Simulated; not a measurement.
# MoIr3: the cost of one run

Computed with an electronic-structure code (DFT PBE, scalar-relativistic, plane waves, PAW, unless a step's input says otherwise).

## Step 1: The starting structure

It takes space group P6_3/mmc (No. 194, hexagonal). The conventional cell has a = 5.487 Å, b = 5.487 Å, c = 4.385 Å, α = 90.00°, β = 90.00°, γ = 120.00°. Mo (site symmetry -6m2) has 12 Ir at 2.70 to 2.74 Å as nearest neighbours. Ir (site symmetry mm2) is surrounded by 4 Mo at 2.70 to 2.74 Å and 8 Ir at 2.71 to 2.75 Å.

As a file:

```
CELL_PARAMETERS angstrom
5.48700 0.00000 0.00000
-2.74350 4.75188 0.00000
0.00000 0.00000 4.38500
ATOMIC_POSITIONS crystal
Mo 0.33333 0.66667 0.25000
Mo 0.66667 0.33333 0.75000
Ir 0.83300 0.66600 0.25000
Ir 0.16700 0.83300 0.75000
Ir 0.33400 0.16700 0.25000
Ir 0.16700 0.33400 0.75000
Ir 0.83300 0.16700 0.25000
Ir 0.66600 0.83300 0.75000
```

The structure comes from the Crystallography Open Database.

## Step 2: Ground state at the listed geometry

input.yaml reads:

```yaml
crystal:
  lattice:
    - [5.487, 0.0, 0.0]
    - [-2.7435, 4.7518813906, 0.0]
    - [0.0, 0.0, 4.385]
  atoms:
    - { symbol: Mo, position: [0.3333333333, 0.6666666667, 0.25] }
    - { symbol: Mo, position: [0.6666666667, 0.3333333333, 0.75] }
    - { symbol: Ir, position: [0.833, 0.666, 0.25] }
    - { symbol: Ir, position: [0.167, 0.833, 0.75] }
    - { symbol: Ir, position: [0.334, 0.167, 0.25] }
    - { symbol: Ir, position: [0.167, 0.334, 0.75] }
    - { symbol: Ir, position: [0.833, 0.167, 0.25] }
    - { symbol: Ir, position: [0.666, 0.833, 0.75] }
basis:
  ecutwfc: 500
  fft_grid_basis: typed
kpoints:
  mp_grid: { grid: [9, 9, 8] }
hamiltonian:
  xc: pbe
scf:
  occupations: { method: gaussian, width: 0.05 }
output:
  forces: true
  stress: true
  eigenvalues: true
  bader: true
  write_density: true
  volumetric_format: npy
  elf: true
```

Run with:

```bash
dft run input.yaml --threads 2 --pin off --max-ram 4096MiB --backend cpu --events-out ev --progress --plain --runs-dir out
```

Q: Estimate wall time and peak memory on 2 threads of Arm Neoverse V2, shared host.

About 47 s, with a peak of 0.75 GiB.
